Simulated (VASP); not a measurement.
The system is SiO2 (Quartz).

```
Si O
1.0
     4.91580    0.00000    0.00000
    -2.45790    4.25721    0.00000
     0.00000    0.00000    5.40910
Si O
3 6
Cartesian
  2.6068 0.0000 1.8030
  -1.3034 2.2576 3.6061
  1.1545 1.9996 0.0000
  -0.2994 1.7633 4.7654
  1.0805 3.1163 1.1594
  -0.7811 3.6348 2.9624
  1.6768 0.6224 0.6437
  2.1585 2.4939 4.2497
  3.5384 1.1409 2.4467
```

- Program: VASP 6.6.1
- Task: relaxation of cell and atoms
- Functional: PBEsol
- Potentials or basis: VASP PAW PBE potentials, release 64 (Si, O)
- Cutoff: 600 eV
- k mesh: 6 × 6 × 5
- Occupations: gaussian, width 0.03 eV
- Spin: no spin polarisation

At the start: pressure 4.6 GPa; volume 12.58 Å³/atom.

Question: Where does the relaxation end?

Answer: Over 7 steps the energy falls by 4.3 meV/atom and the volume is 12.83 Å³/atom (+2.0 %); space group P3_121 (No. 152, to 0.05 Å).

The path:
```tsv
step	energy change (eV)	largest force (eV/Å)	pressure (GPa)	volume (Å³)
1	0.0000	0.3017	4.60	113.20
2	0.0445	0.3965	-6.18	119.22
3	-0.0386	0.0140	-0.06	115.59
4	-0.0386	0.0173	0.04	115.54
5	-0.0387	0.0130	0.03	115.52
6	-0.0387	0.0195	0.04	115.50
7	-0.0387	0.0082	0.02	115.50
```

Final structure:
```
Si O
1.0
     4.94926    0.00000    0.00000
    -2.47463    4.28619    0.00000
     0.00000    0.00000    5.44460
Si O
3 6
Cartesian
  2.6241 0.0000 1.8149
  -1.3121 2.2725 3.6297
  1.1626 2.0136 0.0000
  -0.3035 1.7694 4.7995
  1.0941 3.1386 1.1697
  -0.7905 3.6644 2.9846
  1.6841 0.6218 0.6451
  2.1711 2.5168 4.2749
  3.5687 1.1476 2.4600
```

Caveat: the PAW data sets were made with another functional, which shifts forces and pressure a little.

Cost: the PBEsol cell relaxation behind this (9 atoms in its input) took 67 s on 4 MPI ranks of Intel Xeon Platinum 8559C (Emerald Rapids). Launch command: `mpirun -np 4 vasp_std > vasp.out`. The host was shared with other jobs, which can slow a run.
